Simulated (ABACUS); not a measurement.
# SiC (Moissanite 3C) in ABACUS: the effect of exact exchange share

SiC (Moissanite 3C):

```xyz
2
Lattice="0.0000 2.1790 2.1790 2.1790 0.0000 2.1790 2.1790 2.1790 0.0000" Properties=species:S:1:pos:R:3 pbc="T T T"
Si    0.0000    0.0000    0.0000
C     3.2685    3.2685    3.2685
```

Alike in all runs:

- Program: ABACUS 3.10.1
- Task: single point
- Potentials or basis: SG15 ONCV 1.2 PBE
- Cutoff: 1361 eV
- Density cutoff: 5442 eV
- Basis: DZP LCAO (the cutoffs set its grid)
- k mesh: 4 × 4 × 4
- Occupations: fermi-dirac, width 0.05 eV
- Spin: no spin polarisation

Task: One run gave: gap on the mesh 3.99 eV. Which exact exchange share did it use?
A. 0.25
B. 0.4
C. 0.1

Result: B.

```csv
exact exchange share,functional,gap on the mesh (eV)
0.1,PBE0-type (share 0.1),1.99
0.25,PBE0-type (share 0.25),2.98
0.4,PBE0-type (share 0.4),3.99
```

Caveats: all runs use coarse meshes; the atomic orbitals were generated for these runs and aren't a published set; gaps of hybrids in this basis differ from plane-wave ones by up to 0.1 eV; the basis of atomic orbitals isn't converged, which shifts pressures, moduli and gaps.

A k mesh can miss the band edges.

Runs at the PBE level aren't shown here.

Timing: 3 timed runs behind this (PBE0-type single point; inputs of 2 atoms) took 33 to 45 s of wall time each, on 8 threads of AMD EPYC 9R45 (Zen 5). Launch command: `OMP_NUM_THREADS=8 abacus > log`. The hosts were shared with other jobs.
